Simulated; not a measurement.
## MnRh under pressure: fit and missing row

MnRh, Pm-3m, a = 3.024 Å. The structure is a COD entry; whether it is the stable form wasn't checked. The program: r2SCAN, PAW, 500 eV, Γ-centred 14×14×14 mesh on 2 atoms, Gaussian smearing 0.10 eV; collinear spin, largest moment 3.7 μB. Cell and atoms are relaxed at each pressure, and no other structure is tried, so the rows at high pressure may lie past a change of phase.

```
V (Å³/atom) P (GPa)
     11.940    40.00
     12.683    20.00
          ?    10.00
     13.478     4.96
     13.676     2.00
     13.823    -0.01
     13.981    -2.01
```

**Question.** Take V0 = 13.823 Å³/atom, count pressures from its P0 = -0.01 GPa, fit the third-order Birch–Murnaghan form to the other rows, and predict the missing volume.

**Answer.** With the Eulerian strain f = ½[(V0/V)^(2/3) − 1] and y = (P − P0)/[3f(1 + 2f)^(5/2)], the form is the line y = B0 + 1.5 B0 (B0′ − 4) f. Rows (f, y): 0.05128, 203.7; 0.02953, 195.7; 0.00850, 186.9; 0.00358, 183.8; -0.00377, 180.2. Means f = 0.01782, y = 190.06; Σ(Δf)² = 0.002012, ΣΔfΔy = 0.8539; the slope is their ratio. y = 182.5 + 424.3 f GPa, so B0 = 182.5 GPa and B0′ = 4 + 2 × (424.3)/(3 × 182.5) = 5.55. P = 10.00 GPa is met at f = 0.01626 (y = 189.40), so V = V0 (1 + 2f)^(−3/2) = 13.175 Å³/atom. The run gave 13.178 Å³/atom, so the fit is 0.003 Å³/atom too low, within twice the rms miss on the fitted rows (0.002 Å³/atom).

The state reached may not be the lowest one. Only parallel moments were tried here. The moments are parallel here; the real alloy orders antiferromagnetically, with another cell and stiffness.

Time and hardware: 7 of the runs behind this (inputs of 2 atoms) needed 93 s to 2.4 min of wall time each (median 1.9 min), on one thread of Arm Neoverse V1. For example: r2SCAN cell relaxation, 2.4 min. Launch command: `dft run input.yaml --threads 1 --pin off --max-ram 2560MiB --backend cpu --events-out ev --progress --plain --runs-dir out`. The hosts were shared, and the program was a development build.
